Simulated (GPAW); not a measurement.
AlAs:

```xyz
2
Lattice="0.0000 2.8304 2.8304 2.8304 0.0000 2.8304 2.8304 2.8304 0.0000" Properties=species:S:1:pos:R:3 pbc="T T T"
As    4.2456    4.2456    4.2456
Al    0.0000    0.0000    0.0000
```

Base run:

```yaml
Program: GPAW 26.7.0
Functional: AM05
Potentials_or_basis: PAW data sets generated in the run's folder for this functional
Cutoff: 400 eV
Basis: pw
k_mesh: 7 × 7 × 7
Occupations: fermi-dirac, width 0.001 eV
Spin: no spin polarisation
```

Its results: band gap on the k mesh 1.50 eV, indirect (least direct gap 2.03 eV); electronic dielectric tensor (diagonal) 8.61.

Q: After a change of settings the same cell gave: band gap on the k mesh 1.43 eV, indirect (least direct gap 1.98 eV); electronic dielectric tensor (diagonal) 8.78. Which change was it?
A. functional from AM05 to RPBE; potentials or basis from PAW data sets generated in the run's folder for this functional to the program's PAW data sets (release 1.2.1) made for this functional
B. functional from AM05 to GLLB-SC; potentials or basis from PAW data sets generated in the run's folder for this functional to the program's PAW data sets (release 1.2.1) made for this functional
C. functional from AM05 to PBEsol

A: C.

Caveats: the long-wavelength limit can be off by a per cent or two.

Runs at the PBE level aren't shown here.

Cost: 5 timed runs behind this (inputs of 2 atoms) took 99 s to 1.9 min of wall time each (median 1.7 min), on one thread of Arm Neoverse V1. The hosts were shared, so the times are rough.
